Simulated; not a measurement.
## Eu on a Si site in SiC, calculated

Level of theory: PBE+U (Eu 6 eV), collinear spin, scalar-relativistic; plane waves to 420 eV (PAW set soft_2), k-mesh 2×2×2 shifted by half a step. The host itself was relaxed with PBE.

The relaxed host crystal (Kohn–Sham gap 1.37 eV over the whole zone):

```
Si C
1.0
     0.00000    2.18986    2.18986
     2.18986    0.00000    2.18986
     2.18986    2.18986    0.00000
Si C
1 1
Direct
  0.25000 0.25000 0.25000
  0.00000 0.00000 0.00000
```

Supercell of 32 atoms, rows of the matrix [[1,1,-3],[-3,1,1],[1,1,1]] times the cell vectors; Eu on a Si site at (0.250, 0.250, 0.250) in fractions of the cell above. Atoms are relaxed at the host's cell; charged cells sit in a uniform background.

The defect was relaxed in the charges 0, -1, -2. Distances from the Eu atom (Å), by shell of the perfect crystal:

| shell | perfect crystal | state A | state B | state C |
| --- | --- | --- | --- | --- |
| 4 C | 1.90 | 2.23 | 2.27 | 2.24 |

| state | moment of the cell (μB) | moment on Eu (μB) | 4f electrons on Eu | gap of the cell on the mesh (eV) | carriers |
| --- | --- | --- | --- | --- | --- |
| A | 6.00 | 5.83 | 6.1 | 1.04 | none in the bands |
| B | 7.00 | 6.47 | 6.9 | 1.44 | in a band of the host or near its edge |
| C | 7.00 | 5.91 | 6.2 | 0.00 | in a band of the host or near its edge |

On this mesh the host's own supercell has a gap of 2.69 eV.

Task: Which state has which charge?

Result: A has charge -1; B has charge -2; C has charge 0.

The moment on Eu matches Eu3+ (4f6) at charge -1. At charge -2 the 4f count on Eu is 0.8 higher than at -1: part of the added electron fills a 4f level at the band edge, and no level is taken from that state. At charge 0 a carrier lies in a band of the host or at its edge (levels aligned by the semicore states), so it isn't shown to be bound to the defect (semilocal functionals spread carriers too far and can miss a bound one), and no level is taken from that state.

No formation energy is given, since the elements' reference energies were found without the U used here.

Caveats: open f or d shells may hold a state above the lowest; at charge 0: bands were filled unevenly over the k points at some point of the run; semilocal functionals make gaps too small, which shifts levels too; small supercell, so energies and levels can be off by tenths of an eV; the atoms kept the symmetry of the start, so a distorted state could lie lower.

Run times: 7 of the runs behind this took 0.99 to 28 s of wall time each (median 3.3 s), on 8 threads of Arm Neoverse V1. For example: PBE single point (32 atoms), 1.1 s; PBE cell relaxation (2 atoms), 1.6 s; PBE phonon run, 3.3 s; PBE+U relaxation (3 runs, 32 atoms), 20 to 28 s each. Launch command: `dft run input.yaml --threads 8 --pin off --max-ram 16384MiB --backend cpu --events-out ev --progress --plain --runs-dir out`. Each time covers all that its run computed. The machines were shared, and the program was a development build.
